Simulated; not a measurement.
# TaSe2 (P-3m1): phonons with LDA

Aim: the phonons of TaSe2 with LDA.

All numbers are computed with an electronic-structure code; they aren't measurements. Logs are shortened: lines on timing, memory, paths and dates and some standing lists are left out, and cuts for length are marked.

## (1) Starting point

Symmetry: P-3m1, No. 164, trigonal system. Conventional cell: a = 3.510 Å, b = 3.510 Å, c = 6.600 Å, α = 90.00°, β = 90.00°, γ = 120.00°. Around Ta (site symmetry -3m) lie 6 Se at 2.60 Å. Around Se (site symmetry 3m) lie 3 Ta at 2.60 Å.

The cell is a database's computed one.

## (2) Phonons, LDA

run.py reads:

```python
import json

import ase.io
import numpy as np
from ase.calculators.calculator import CalculationFailed, Calculator
from ase.stress import full_3x3_to_voigt_6_stress
from ase.units import GPa
from ase.vibrations import Vibrations

import dft as az

class DftCalculator(Calculator):
    implemented_properties = ["energy", "free_energy", "forces", "stress", "magmom"]

    def calculate(self, atoms, properties, system_changes):
        super().calculate(atoms, properties, system_changes)
        structure = atoms.copy()
        structure.set_constraint()
        structure.set_momenta(None)
        structure.set_masses(None)
        outcome = (
            az.Crystal.from_ase(structure)
            .calculation()
            .basis(xc_grid=2)
            .kpoints(6, 6, 3)
            .functional("lda")
            .pseudopotentials(kind="nc", accuracy="standard")
            .scf(tolerance=2e-10)
            .mixing(algorithm="msr1", beta=0.2)
            .occupations(method="cold", width=0.05)
            .forces()
            .stress()
            .run(threads=2)
        )
        if not outcome.report["converged"]:
            raise CalculationFailed("SCF not converged")
        report = outcome.report
        self.results = {
            "free_energy": report["lagrangian_ev"],
            "energy": report["lagrangian_ev"],
            "forces": np.array(report["forces_ev_ang"]),
            "stress": -GPa * full_3x3_to_voigt_6_stress(report["stress_gpa"]),
            "magmom": report["magnetization_mub"],
        }

np.set_printoptions(precision=5, suppress=True, linewidth=110)
atoms = ase.io.read("TaSe2.cif")
atoms.info.pop("occupancy", None)
atoms.calc = DftCalculator()
vib = Vibrations(atoms, delta=0.02)
vib.run()
vib.summary()
f = vib.get_frequencies()
json.dump({"q": [[0, 0, 0]], "cm": [(f.real - f.imag).tolist()]}, open("results.json", "w"))
```

TaSe2.cif reads:

```cif
data_TaSe2
_cell_length_a 3.50984768
_cell_length_b 3.50984768
_cell_length_c 6.59959885
_cell_angle_alpha 90.00000000
_cell_angle_beta 90.00000000
_cell_angle_gamma 120.00000000
_space_group_name_H-M_alt 'P-3m1'
_space_group_name_Hall '-P 3 2"'
_space_group_IT_number 164
loop_
_space_group_symop_operation_xyz
'x,y,z'
'-x,-y,-z'
'-y,x-y,z'
'y,-x+y,-z'
'-x+y,-x,z'
'x-y,x,-z'
'y,x,-z'
'-y,-x,z'
'x-y,-y,-z'
'-x+y,y,z'
'-x,-x+y,-z'
'x,x-y,z'
loop_
_atom_site_label
_atom_site_type_symbol
_atom_site_symmetry_multiplicity
_atom_site_Wyckoff_symbol
_atom_site_fract_x
_atom_site_fract_y
_atom_site_fract_z
_atom_site_occupancy
Ta1 Ta 1 a 0.0000000000 0.0000000000 0.0000000000 1
Se1 Se 2 d 0.3333333333 0.6666666667 0.2466072700 1
```

Potentials or basis: PseudoDojo standard.

The run is started by

```console
$ python run.py
```

Standard output:

```text
DeckWarning: basis.ecutwfc = 1170.089609 eV, auto-derived from the records' recommended cutoffs: set by Se (normal level)
PlacementWarning: RAYON_NUM_THREADS=2 ignored (pool sized by the plan → 2); use plan(threads=…)
---------------------
  #    meV     cm^-1
---------------------
  0   12.2i     98.6i
  1   12.2i     98.6i
  2    0.0       0.3
  3    1.2       9.7
  4    1.2       9.7
  5   17.0     137.4
  6   17.0     137.4
  7   26.1     210.6
  8   32.3     260.2
---------------------
Zero-point energy: 0.047 eV
```

engine_input.yaml:

```text
crystal:
  lattice:
    - [3.50984768, 0.0, 0.0]
    - [-1.7549238399999991, 3.0396172542938755, 0.0]
    - [0.0, 0.0, 6.59959885]
  atoms:
    - { symbol: Ta, position: [0.0, 0.0, 0.0] }
    - { symbol: Se, position: [0.3333333332999999, 0.6666666667, 0.24660727] }
    - { symbol: Se, position: [0.6666666667000001, 0.3333333333, 0.7533927300000001] }
basis:
  xc_grid: 2
kpoints:
  mp_grid:
    grid: [6, 6, 3]
hamiltonian:
  xc: lda
  pseudopotentials:
    kind: nc
    accuracy: standard
scf:
  convergence:
    dr2_threshold: 2.0e-10
  mixing:
    algorithm: msr1
    beta: 0.2
  occupations:
    method: cold
    width: 0.05
output:
  forces: true
  stress: true
```

Run time: 3.3 min. Hardware: 2 threads of Arm Neoverse V2, shared host; peak memory 0.57 GiB.

What came out:

- Free energy: -8370.5376 eV
- Pressure: -5.2 GPa
- Largest force: 0.300 eV/Å
- Highest phonon frequency at Γ, LO-TO splitting left out: 260 cm⁻¹
- Most unstable mode: 99i cm⁻¹

Forces in eV/Å, atoms in the order of the input:
```
Ta   0.000  0.000  0.000
Se   0.000  0.000 -0.300
Se   0.000  0.000  0.300
```

Phonon frequencies in cm⁻¹ (negative: imaginary):
```csv
q point,frequencies
"(0.000, 0.000, 0.000)",-99 -99 0 10 10 137 137 211 260
```

Caveat: some modes are imaginary; the cell is more than 3 GPa from zero pressure, which shifts response properties.
